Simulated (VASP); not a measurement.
Wanted: the native input for a VASP 6.6.1 run.

```
Task                   : band structure
Functional             : PBE
Potentials or basis    : VASP PAW PBE potentials, release 64 (Pb_d, Ti_sv, O)
Cutoff                 : 520 eV
k mesh                 : 5 × 5 × 5
Occupations            : fermi-dirac, width 0.05 eV
Spin                   : spin-orbit coupling, no magnetisation
Further INCAR settings : ALGO = Normal; EDIFF = 1e-07
```

The structure of TiPbO3 lies in POSCAR:

```
TiPbO3
1.0
    3.9690490000      0.0000000000      0.0000000000
    0.0000000000      3.9690490000      0.0000000000
    0.0000000000      0.0000000000      3.9690490000
Pb Ti O
1 1 3
Direct
    0.0000000000      0.0000000000      0.0000000000
    0.5000000000      0.5000000000      0.5000000000
    0.0000000000      0.5000000000      0.5000000000
    0.5000000000      0.5000000000      0.0000000000
    0.5000000000      0.0000000000      0.5000000000
```

Measurements of this composition are mostly on another form, of space group No. 99.

One way to write it, as run:

INCAR

```
  PREC = Accurate
  ENCUT = 520
  EDIFF = 1E-7
  ISMEAR = -1
  SIGMA = 0.05
  LREAL = F
  LASPH = T
  NELM = 60
  ALGO = Normal
  ISIF = 2
  LWAVE = F
  LCHARG = F
  MAGMOM = 0 0 0 0 0 0 0 0 0 0 0 0 0 0 0
  LORBIT = 11
  LSORBIT = T
  GGA_COMPAT = F
  LMAXMIX = 4
  GGA = PE
```

KPOINTS

```
Automatic mesh
0
Gamma
  5 5 5
```

KPOINTS_OPT

```
path GXMGRX,MR
20
line-mode
reciprocal
 0.0000000000  0.0000000000  0.0000000000  G
 0.0000000000  0.5000000000  0.0000000000  X

 0.0000000000  0.5000000000  0.0000000000  X
 0.5000000000  0.5000000000  0.0000000000  M

 0.5000000000  0.5000000000  0.0000000000  M
 0.0000000000  0.0000000000  0.0000000000  G

 0.0000000000  0.0000000000  0.0000000000  G
 0.5000000000  0.5000000000  0.5000000000  R

 0.5000000000  0.5000000000  0.5000000000  R
 0.0000000000  0.5000000000  0.0000000000  X

 0.5000000000  0.5000000000  0.0000000000  M
 0.5000000000  0.5000000000  0.5000000000  R
```

Potentials or basis: VASP PAW PBE potentials, release 64 (Pb_d, Ti_sv, O).

Command:

```bash
$ cat potpaw_PBE.64/Pb_d/POTCAR potpaw_PBE.64/Ti_sv/POTCAR potpaw_PBE.64/O/POTCAR > POTCAR
$ mpirun -np 1 vasp_ncl > vasp.out
```

It gave:

```json
{
  "Pressure": "-0.1 GPa",
  "Valence electrons inside the program's atomic spheres": "Pb 11.75; Ti 10.19; O 5.01"
}
```

Run time: 12 min on 1 thread of Intel(R) Xeon(R) Platinum 8488C (Sapphire Rapids), on a shared host, peak memory 0.32 GiB.
